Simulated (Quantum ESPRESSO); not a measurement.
# ScF3 (Pm-3m) in Quantum ESPRESSO: settings compared

The runs below take ScF3 through phonons, with AM05, BLYP, vdW-DF-cx.

Program: Quantum ESPRESSO 7.5. These are calculated values, not measurements. Logs are shortened: lines on timing, memory, paths and dates and some standing lists are left out, and cuts for length are marked.

### Step 1. The structure

It takes space group Pm-3m (No. 221, cubic). The conventional cell has a = 4.012 Å, b = 4.012 Å, c = 4.012 Å, α = 90.00°, β = 90.00°, γ = 90.00°. Around Sc (site symmetry m-3m) lie 6 F at 2.01 Å. Around F (site symmetry 4/mmm) lie 2 Sc at 2.01 Å.

### Step 2. Phonons, AM05

Input file pw.in:

```
&CONTROL
  calculation = 'scf'
  prefix = 'pwscf'
  outdir = './tmp'
  pseudo_dir = './pseudo'
  tprnfor = .true.
  tstress = .true.
  disk_io = 'low'
/
&SYSTEM
  ibrav = 0
  nat = 4
  ntyp = 2
  ecutwfc = 45
  ecutrho = 360
  nbnd = 24
  input_dft = 'XC-000I-000I-120L-135L-000I-000I'
  occupations = 'smearing'
  smearing = 'fd'
  degauss = 0.00367493
/
&ELECTRONS
  conv_thr = 8d-10
  electron_maxstep = 120
  mixing_beta = 0.5
/
ATOMIC_SPECIES
Sc    44.9559 sc_pbe_v1.uspp.F.UPF
F     18.9984 f_pbe_v1.4.uspp.F.UPF
CELL_PARAMETERS angstrom
   4.0124500000    0.0000000000    0.0000000000
   0.0000000000    4.0124500000    0.0000000000
   0.0000000000    0.0000000000    4.0124500000
ATOMIC_POSITIONS angstrom
Sc     0.0000000000    0.0000000000    0.0000000000
F      0.0000000000    0.0000000000    2.0062250000
F      0.0000000000    2.0062250000    0.0000000000
F      2.0062250000    0.0000000000    0.0000000000
K_POINTS automatic
4 4 4 1 1 1
```

Input file relax.in:

```
&CONTROL
  calculation = 'vc-relax'
  prefix = 'pwscf'
  outdir = './tmp'
  pseudo_dir = './pseudo'
  tprnfor = .true.
  tstress = .true.
  disk_io = 'low'
  nstep = 40
  forc_conv_thr = 0.0001
  etot_conv_thr = 1d-06
/
&SYSTEM
  ibrav = 0
  nat = 4
  ntyp = 2
  ecutwfc = 45
  ecutrho = 360
  nbnd = 24
  input_dft = 'XC-000I-000I-120L-135L-000I-000I'
  occupations = 'smearing'
  smearing = 'fd'
  degauss = 0.00367493
/
&ELECTRONS
  conv_thr = 8d-10
  electron_maxstep = 120
  mixing_beta = 0.5
/
&IONS
  ion_dynamics = 'bfgs'
/
&CELL
  cell_dynamics = 'bfgs'
  press = 0
  press_conv_thr = 0.2
/
ATOMIC_SPECIES
Sc    44.9559 sc_pbe_v1.uspp.F.UPF
F     18.9984 f_pbe_v1.4.uspp.F.UPF
CELL_PARAMETERS angstrom
   4.0124500000    0.0000000000    0.0000000000
   0.0000000000    4.0124500000    0.0000000000
   0.0000000000    0.0000000000    4.0124500000
ATOMIC_POSITIONS angstrom
Sc     0.0000000000    0.0000000000    0.0000000000
F      0.0000000000    0.0000000000    2.0062250000
F      0.0000000000    2.0062250000    0.0000000000
F      2.0062250000    0.0000000000    0.0000000000
K_POINTS automatic
4 4 4 1 1 1
```

Input file scf2.in:

```
&CONTROL
  calculation = 'scf'
  prefix = 'pwscf'
  outdir = './tmp'
  pseudo_dir = './pseudo'
  tprnfor = .true.
  tstress = .true.
  disk_io = 'low'
/
&SYSTEM
  ibrav = 0
  nat = 4
  ntyp = 2
  ecutwfc = 45
  ecutrho = 360
  nbnd = 24
  input_dft = 'XC-000I-000I-120L-135L-000I-000I'
  occupations = 'fixed'
/
&ELECTRONS
  conv_thr = 1d-13
  electron_maxstep = 120
  mixing_beta = 0.5
  startingpot = 'file'
  startingwfc = 'file'
/
ATOMIC_SPECIES
Sc    44.9559 sc_pbe_v1.uspp.F.UPF
F     18.9984 f_pbe_v1.4.uspp.F.UPF
CELL_PARAMETERS angstrom
   4.0336339882    0.0000000000    0.0000000000
   0.0000000000    4.0336339882    0.0000000000
   0.0000000000    0.0000000000    4.0336339882
ATOMIC_POSITIONS angstrom
Sc     0.0000000000    0.0000000000    0.0000000000
F      0.0000000000    0.0000000000    2.0168169941
F      0.0000000000    2.0168169941    0.0000000000
F      2.0168169941    0.0000000000    0.0000000000
K_POINTS automatic
4 4 4 1 1 1
```

Input file ph.in:

```
phonons of ScF3
&INPUTPH
  prefix = 'pwscf'
  outdir = './tmp'
  tr2_ph = 1d-18
  fildyn = 'dyn'
  niter_ph = 90
  alpha_mix(1) = 0.7
  epsil = .true.
/
0.0000000000 0.0000000000 0.0000000000
```

Input file dynmat.in:

```
&INPUT
  fildyn = 'dyn'
  asr = 'crystal'
  lperm = .true.
  filout = 'dynmat.disp'
  fileig = 'dynmat.eig'
/
```

Input file dynmat_lo.in:

```
&INPUT
  fildyn = 'dyn'
  asr = 'crystal'
  filout = 'dynmat_lo.disp'
  fileig = 'dynmat_lo.eig'
  q(1) = 0
  q(2) = 0
  q(3) = 1
/
```

Potentials or basis: GBRV 1.5 PBE.

On the command line:

```console
$ OMP_NUM_THREADS=1 mpirun -n 4 pw.x -nk 2 -in pw.in > pw.out
$ OMP_NUM_THREADS=1 mpirun -n 4 pw.x -nk 2 -in relax.in > relax.out
$ OMP_NUM_THREADS=1 mpirun -n 4 pw.x -nk 2 -in scf2.in > scf2.out
$ OMP_NUM_THREADS=1 mpirun -n 4 ph.x -nk 2 -in ph.in > ph.out
$ OMP_NUM_THREADS=1 mpirun -n 1 dynmat.x -in dynmat.in > dynmat.out
$ OMP_NUM_THREADS=1 mpirun -n 1 dynmat.x -in dynmat_lo.in > dynmat_lo.out
```

pw.out:

```text
This program is part of the open-source Quantum ESPRESSO suite
     for quantum simulation of materials; please cite
         "P. Giannozzi et al., J. Phys.:Condens. Matter 21 395502 (2009);
         "P. Giannozzi et al., J. Phys.:Condens. Matter 29 465901 (2017);
         "P. Giannozzi et al., J. Chem. Phys. 152 154105 (2020);
     in publications or presentations arising from this work. More details at

     IMPORTANT: XC functional enforced from input :
     Exchange-correlation= XC-000I-000I-120L-135L-000I-000I
                           (   0   0 120 135   0   0   0)
     Any further DFT definition will be discarded
     Please, verify this is what you really want

     Message from routine setup:
     using ibrav=0 with symmetry is DISCOURAGED, use correct ibrav instead

     K-points division:     npool     =       2
     Subspace diagonalization in iterative solution of the eigenvalue problem:
     a serial algorithm will be used

     --------------------
     sticks:   dense  smooth     PW     G-vecs:    dense   smooth      PW
     Min         824     414    120                25150     8922    1400
     Max         825     415    121                25151     8923    1401
     Sum        1649     829    241                50301    17845    2801

     Using Slab Decomposition

     bravais-lattice index     =            0
     lattice parameter (alat)  =       7.5824  a.u.
     unit-cell volume          =     435.9388 (a.u.)^3
     number of atoms/cell      =            4
     number of atomic types    =            2
     number of electrons       =        32.00
     number of Kohn-Sham states=           24
     kinetic-energy cutoff     =      45.0000  Ry
     charge density cutoff     =     360.0000  Ry
     scf convergence threshold =      8.0E-10
     mixing beta               =       0.5000
     number of iterations used =            8  plain     mixing
     Exchange-correlation= XC-000I-000I-120L-135L-000I-000I
                           (   0   0 120 135   0   0   0)

     celldm(1)=   7.582432  celldm(2)=   0.000000  celldm(3)=   0.000000
     celldm(4)=   0.000000  celldm(5)=   0.000000  celldm(6)=   0.000000

     crystal axes: (cart. coord. in units of alat)
               a(1) = (   1.000000   0.000000   0.000000 )
               a(2) = (   0.000000   1.000000   0.000000 )
               a(3) = (   0.000000   0.000000   1.000000 )

     reciprocal axes: (cart. coord. in units 2 pi/alat)
               b(1) = (  1.000000  0.000000  0.000000 )
               b(2) = (  0.000000  1.000000  0.000000 )
               b(3) = (  0.000000  0.000000  1.000000 )

     PseudoPot. # 1 for Sc read from file:
     sc_pbe_v1.uspp.F.UPF
     Pseudo is Ultrasoft + core correction, Zval = 11.0
     Generated by new atomic code, or converted to UPF format
     Using radial grid of  849 points,  6 beta functions with:
                l(1) =   0
                l(2) =   0
                l(3) =   1
                l(4) =   1
                l(5) =   2
                l(6) =   2
     Q(r) pseudized with  6 coefficients,  rinner =    1.200   1.200   1.200
                                                       1.200   1.200

     PseudoPot. # 2 for F  read from file:
     f_pbe_v1.4.uspp.F.UPF
     Pseudo is Ultrasoft, Zval =  7.0
     Generated by new atomic code, or converted to UPF format
     Using radial grid of  799 points,  4 beta functions with:
                l(1) =   0
                l(2) =   0
                l(3) =   1
                l(4) =   1
     Q(r) pseudized with  8 coefficients,  rinner =    0.950   0.950   0.950

     atomic species   valence    mass     pseudopotential
     Sc               11.00    44.95590     Sc( 1.00)
     F                 7.00    18.99840     F ( 1.00)

     48 Sym. Ops., with inversion, found

   Cartesian axes

     site n.     atom                  positions (alat units)
         1        Sc     tau(   1) = (   0.0000000   0.0000000   0.0000000  )
         2        F      tau(   2) = (   0.0000000   0.0000000   0.5000000  )
         3        F      tau(   3) = (   0.0000000   0.5000000   0.0000000  )
         4        F      tau(   4) = (   0.5000000   0.0000000   0.0000000  )

     number of k points=     4  Fermi-Dirac smearing, width (Ry)=  0.0037
                       cart. coord. in units 2pi/alat
        k(    1) = (   0.1250000   0.1250000   0.1250000), wk =   0.2500000
        k(    2) = (   0.1250000   0.1250000   0.3750000), wk =   0.7500000
        k(    3) = (   0.1250000   0.3750000   0.3750000), wk =   0.7500000
        k(    4) = (   0.3750000   0.3750000   0.3750000), wk =   0.2500000

     Dense  grid:    50301 G-vectors     FFT dimensions: (  45,  45,  45)

     Smooth grid:    17845 G-vectors     FFT dimensions: (  36,  36,  36)

     WARNING: libxc functional with ID  120 depends
      on external parameters: check the user_guide of
      QE if you need to modify them or to check their
      default values.

     WARNING: libxc functional with ID  135 depends
      on external parameters: check the user_guide of
      QE if you need to modify them or to check their
      default values.

     Check: negative core charge=   -0.000001

     Initial potential from superposition of free atoms

     starting charge      31.9976, renormalised to      32.0000
     Starting wfcs are   25 randomized atomic wfcs

     Self-consistent Calculation

     iteration #  1     ecut=    45.00 Ry     beta= 0.50
     Davidson diagonalization with overlap
     ethr =  1.00E-02,  avg # of iterations =  5.2

     total energy              =    -239.90413527 Ry
     estimated scf accuracy    <       0.53987748 Ry

     iteration #  2     ecut=    45.00 Ry     beta= 0.50
     Davidson diagonalization with overlap
     ethr =  1.69E-03,  avg # of iterations =  2.0

     total energy              =    -240.05187169 Ry
     estimated scf accuracy    <       0.17339059 Ry

     iteration #  3     ecut=    45.00 Ry     beta= 0.50
     Davidson diagonalization with overlap
     ethr =  5.42E-04,  avg # of iterations =  2.0

     total energy              =    -240.08687964 Ry
     estimated scf accuracy    <       0.00734274 Ry

     iteration #  4     ecut=    45.00 Ry     beta= 0.50
     Davidson diagonalization with overlap
     ethr =  2.29E-05,  avg # of iterations =  2.0

     total energy              =    -240.08778861 Ry
     estimated scf accuracy    <       0.00064978 Ry

     iteration #  5     ecut=    45.00 Ry     beta= 0.50
     Davidson diagonalization with overlap
     ethr =  2.03E-06,  avg # of iterations =  7.5

     total energy              =    -240.08781311 Ry
     estimated scf accuracy    <       0.00007732 Ry

     iteration #  6     ecut=    45.00 Ry     beta= 0.50
     Davidson diagonalization with overlap
     ethr =  2.42E-07,  avg # of iterations =  2.0

     total energy              =    -240.08783258 Ry
     estimated scf accuracy    <       0.00000171 Ry

     iteration #  7     ecut=    45.00 Ry     beta= 0.50
     Davidson diagonalization with overlap
     ethr =  5.33E-09,  avg # of iterations =  2.0

     total energy              =    -240.08783283 Ry
     estimated scf accuracy    <       0.00000016 Ry

     iteration #  8     ecut=    45.00 Ry     beta= 0.50
     Davidson diagonalization with overlap
     ethr =  5.10E-10,  avg # of iterations =  2.0

     total energy              =    -240.08783288 Ry
     estimated scf accuracy    <       0.00000002 Ry

     iteration #  9     ecut=    45.00 Ry     beta= 0.50
     Davidson diagonalization with overlap
     ethr =  5.03E-11,  avg # of iterations =  2.0

     total energy              =    -240.08783288 Ry
     estimated scf accuracy    <          1.2E-09 Ry

     iteration # 10     ecut=    45.00 Ry     beta= 0.50
     Davidson diagonalization with overlap
     ethr =  3.85E-12,  avg # of iterations =  2.0

     End of self-consistent calculation

          k = 0.1250 0.1250 0.1250 (  2214 PWs)   bands (ev):

   -45.9527 -24.7569 -24.7541 -24.7541 -20.0784 -19.8550 -19.8550  -2.0949
    -2.0432  -2.0432  -1.1110  -1.0786  -1.0786  -0.7791  -0.7791  -0.7047
     6.3701   6.3903   6.3903   8.2282   8.2282   8.4971  15.1824  15.1824

          k = 0.1250 0.1250 0.3750 (  2215 PWs)   bands (ev):

   -45.9491 -25.0745 -24.7527 -24.7509 -20.0025 -19.8515 -19.2882  -3.0609
    -1.9881  -1.9458  -1.7156  -1.5420  -1.0783  -0.8954  -0.7553  -0.6657
     6.4095   6.9863   7.0005   8.2450   9.1929  10.0819  12.6129  16.1347

          k = 0.1250 0.3750 0.3750 (  2220 PWs)   bands (ev):

   -45.9455 -25.0714 -25.0700 -24.7485 -19.9250 -19.2975 -19.2744  -3.0679
    -3.0227  -2.3110  -1.8850  -1.6205  -1.5665  -0.7890  -0.7862  -0.3193
     7.0104   7.0242   7.4941   8.7494  10.2131  11.0829  13.3063  13.6525

          k = 0.3750 0.3750 0.3750 (  2236 PWs)   bands (ev):

   -45.9419 -25.0682 -25.0662 -25.0662 -19.3103 -19.2712 -19.2712  -3.0716
    -3.0111  -3.0111  -2.3074  -2.2548  -2.2548  -0.3410  -0.3410  -0.2928
     7.5028   7.5270   7.5270  10.2257  10.2257  11.7711  13.6604  14.4696

     the Fermi energy is     0.8629 ev

!    total energy              =    -240.08783288 Ry
     estimated scf accuracy    <          1.5E-11 Ry
     smearing contrib. (-TS)   =      -0.00000000 Ry
     internal energy E=F+TS    =    -240.08783288 Ry

     The total energy is F=E-TS. E is the sum of the following terms:
     one-electron contribution =    -164.90606936 Ry
     hartree contribution      =      94.20560002 Ry
     xc contribution           =     -40.67169124 Ry
     ewald contribution        =    -128.71567231 Ry

     convergence has been achieved in  10 iterations

     Forces acting on atoms (cartesian axes, Ry/au):

     atom    1 type  1   force =     0.00000000    0.00000000    0.00000000
     atom    2 type  2   force =     0.00000000    0.00000000    0.00000000
     atom    3 type  2   force =     0.00000000    0.00000000    0.00000000
     atom    4 type  2   force =     0.00000000    0.00000000    0.00000000

     Total force =     0.000000     Total SCF correction =     0.000000

     Computing stress (Cartesian axis) and pressure

          total   stress  (Ry/bohr**3)                   (kbar)     P=       15.30
   0.00010404   0.00000000   0.00000000           15.30        0.00        0.00
   0.00000000   0.00010404   0.00000000            0.00       15.30        0.00
   0.00000000   0.00000000   0.00010404            0.00        0.00       15.30

=------------------------------------------------------------------------------=
   JOB DONE.
=------------------------------------------------------------------------------=
```

Wall time 3.3 min (4 MPI ranks of AMD EPYC (Zen 3), shared host); peak memory 0.44 GiB.

What came out:

```
Free energy                                             : -3266.5665 eV
Relaxed volume                                          : 16.41 Å³/atom
Relaxed cell                                            : a = 4.034 Å, b = 4.034 Å, c = 4.034 Å, α = 90.00°, β = 90.00°, γ = 90.00°
Space group after relaxing (to 0.05 Å)                  : Pm-3m (No. 221)
Pressure after relaxing                                 : 0.0 GPa
Electronic dielectric tensor (diagonal)                 : 2.23
Born charges (mean of the diagonal)                     : Sc +3.99; F -1.32 e
Highest phonon frequency at Γ, LO-TO splitting left out : 431 cm⁻¹
Static dielectric tensor (diagonal)                     : 8.38
```

Step by step:
| step | energy change (eV) | largest force (eV/Å) | pressure (GPa) | volume (Å³) |
| --- | --- | --- | --- | --- |
| 1 | 0.0000 | 0.0000 | 1.53 | 64.60 |
| 2 | -0.0036 | 0.0000 | 0.77 | 65.10 |
| 3 | -0.0048 | 0.0000 | 0.01 | 65.62 |
| 4 | -0.0048 | 0.0000 | 0.00 | 65.63 |

Final structure:
```
Sc F
1.0
     4.03363    0.00000    0.00000
     0.00000    4.03363    0.00000
     0.00000    0.00000    4.03363
Sc F
1 3
Direct
  0.00000 0.00000 0.00000
  0.00000 0.00000 0.50000
  0.00000 0.50000 0.00000
  0.50000 0.00000 0.00000
```

Levels at points of the mesh, in eV from the valence-band top:
```csv
k point,band 12,band 13,band 14,band 15,band 16,band 17,band 18,band 19,band 20,band 21
"(0.12, 0.12, 0.12)",-0.77,-0.77,-0.48,-0.48,-0.40,6.57,6.59,6.59,8.36,8.36
```

Phonon frequencies in cm⁻¹ (negative: imaginary):
| q point | frequencies |
| --- | --- |
| (0.000, 0.000, 0.000) | 16 16 16 133 133 133 198 198 198 431 431 431 |

Electronic dielectric tensor:
```
2.23 0.00 0.00
0.00 2.23 0.00
0.00 0.00 2.23
```

Born effective charge tensors (e):
atom 1, Sc
```
3.99 0.00 0.00
0.00 3.99 0.00
0.00 0.00 3.99
```
atom 2, F
```
-0.64  0.00  0.00
 0.00 -0.64  0.00
 0.00  0.00 -2.68
```
atom 3, F
```
-0.64  0.00  0.00
 0.00 -2.68  0.00
 0.00  0.00 -0.64
```
atom 4, F
```
-2.68  0.00  0.00
 0.00 -0.64  0.00
 0.00  0.00 -0.64
```

Optical modes at Γ, degenerate ones joined, polar ones without the macroscopic field:
| cm⁻¹ | components | symmetry | active in | IR intensity, summed ((D/Å)²/amu) |
| --- | --- | --- | --- | --- |
| 133 | 3 | T2u | silent | 0.00 |
| 198 | 3 | T1u | IR | 13.84 |
| 431 | 3 | T1u | IR | 40.01 |

Zone-centre frequencies without and with the macroscopic field along z (cm⁻¹):
```csv
,optical modes in rising order
without,133 133 133 198 198 198 431 431 431
with the field,133 133 133 198 198 255 431 431 649
```

Static dielectric tensor, electrons and zone-centre modes:
```
8.38 0.00 0.00
0.00 8.38 0.00
0.00 0.00 8.38
```

Caveat: the potentials were made for another functional, which shifts forces and pressure.

(Continued in part 2 of 2.)
